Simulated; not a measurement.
**SCF questions for TiSi**

System: TiSi, the coordinates of a database entry, unrelaxed (space group Pmm2); the cell holds 8 atoms. Forces or pressure are large there, so the entry is far from the computed equilibrium and may be faulty or of a sample under other conditions. Source: COD entry 1539473; it may be a high-temperature, high-pressure or metastable form.

```
CELL_PARAMETERS angstrom
3.61800 0.00000 0.00000
0.00000 6.49200 0.00000
0.00000 0.00000 4.97300
ATOMIC_POSITIONS crystal
Ti 0.00000 0.50000 0.00000
Ti 0.50000 0.50000 0.50000
Si 0.00000 0.76600 0.62500
Si 0.00000 0.23400 0.62500
Si 0.50000 0.28800 0.07800
Si 0.50000 0.71200 0.07800
Ti 0.50000 0.00000 0.50000
Ti 0.00000 0.00000 0.00000
```

Site labels below count the atoms in this order, from 1.

All numbers below come from DFT, PBE, PAW, plane waves, scalar-relativistic.

* Plane-wave cutoff: 420 eV
* k-point mesh: 7×4×5 (Γ-centred)
* Occupations: Fermi–Dirac smearing, 0.1 eV
* Valence electrons: 64
* Spin: off

The starting density is a sum of atomic densities corrected by a trained network, so it is already close to self-consistency.

Default run: converged in 7 iterations, with no gap on the k-mesh. The search for lower states is off, and runs that name a mixer don't switch to direct minimisation.

(1) Change to Anderson, β 1.5, history 8 (limit 60 iterations). Does it converge, and to what?

(2) Change to linear mixing, β 0.5, no preconditioner (limit 60 iterations). Does it converge, and to what?

(3) What happens with k-point mesh 4x2x3 (limit 60 iterations)?

(4) Outcome with Broyden, β 1.0, history 2, no preconditioner (limit 60 iterations)?

(5) What happens with iteration limit 15?

## Answers

(1) Input refused. invalid value for `scf.mixing.beta`: must be finite and in (0, 1]; got 1.5

(2) Cut off at the time limit after 21 iterations. The run falls into a cycle of 2 steps and the residual stays around 1e+04 eV: the energy estimate swings by 230 eV, as each step overshoots and the next one undoes it.

(3) Converged in 7 iterations: free energy shifted by +5.9 meV/atom, forces change by up to 0.090 eV/Å, pressure 17.9 GPa against 17.7.

(4) Cut off at the time limit after 33 iterations. The residual grows instead of falling: it starts at 4.5e-02 eV and lies around 2e+04 eV in the last third of the run, so the iteration is unstable (each step overshoots).

(5) Converged in 7 iterations: the same free energy.

Timing: 5 of the runs behind this (inputs of 8 atoms; 2 unconverged or failed) lasted 2.4 s to 3.9 min of wall time each (median 7.4 s), on 2 threads of Arm Neoverse V2. Launch command: `dft run input.yaml --threads 2 --pin off --max-ram 5120MiB --backend cpu --events-out ev --progress --plain --runs-dir out`. The hosts were shared with other jobs. The program was a development build.
